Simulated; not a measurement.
Single points with PBE, PAW, spin-restricted, at the geometries given.

Problem. Rank them by the largest force on an atom, smallest first.
A.
ScCuO2 (420 eV, 9×9×3 mesh on the cell that ran, as a rule the primitive one, cold 0.0114 eV)
Space group P6_3/mmc (No. 194). a = 3.269 Å, b = 3.269 Å, c = 11.483 Å, α = 90.00°, β = 90.00°, γ = 120.00°
```
atom  site  symmetry       x       y       z
  Sc    2a      -3m.  0.0000  0.0000  0.5000
   O    4f       3m.  0.3333  0.6667  0.5894
  Cu    2d      -6m2  0.3333  0.6667  0.7500
```
B.
Pa (420 eV, 13×13×13 mesh on the cell that ran, as a rule the primitive one, fermi-dirac 0.1 eV)
Space group I4/mmm (No. 139). a = 3.933 Å, b = 3.933 Å, c = 3.238 Å, α = 90.00°, β = 90.00°, γ = 90.00°
```tsv
atom	site	symmetry	x	y	z
Pa	2a	4/mmm	0.0000	0.0000	0.0000
```
C.
LaGe3Rh (420 eV, 8×8×8 mesh on the cell that ran, as a rule the primitive one, fermi-dirac 0.1 eV)
Space group I4mm (No. 107). a = 4.376 Å, b = 4.376 Å, c = 10.056 Å, α = 90.00°, β = 90.00°, γ = 90.00°
```tsv
atom	site	symmetry	x	y	z
La	2a	4mm	0.0000	0.0000	0.0000
Ge	4b	2mm.	0.0000	0.5000	0.2385
Rh	2a	4mm	0.0000	0.0000	0.3447
Ge	2a	4mm	0.5000	0.5000	0.0888
```

Solution. B (0.00 eV/Å), A (0.14 eV/Å), C (0.74 eV/Å).

Origins: Pa, a database entry at a rescaled volume; LaGe3Rh, a known structure type with other elements, at an estimated volume; ScCuO2, a database entry at a rescaled volume. Caveats for one or more cells: many states at the Fermi level without spin polarisation, so a magnetic state may lie lower.

Cost: 3 timed runs behind this took 8.7 s to 1.7 min of wall time each, on one thread (processor not recorded). The program was a development build.
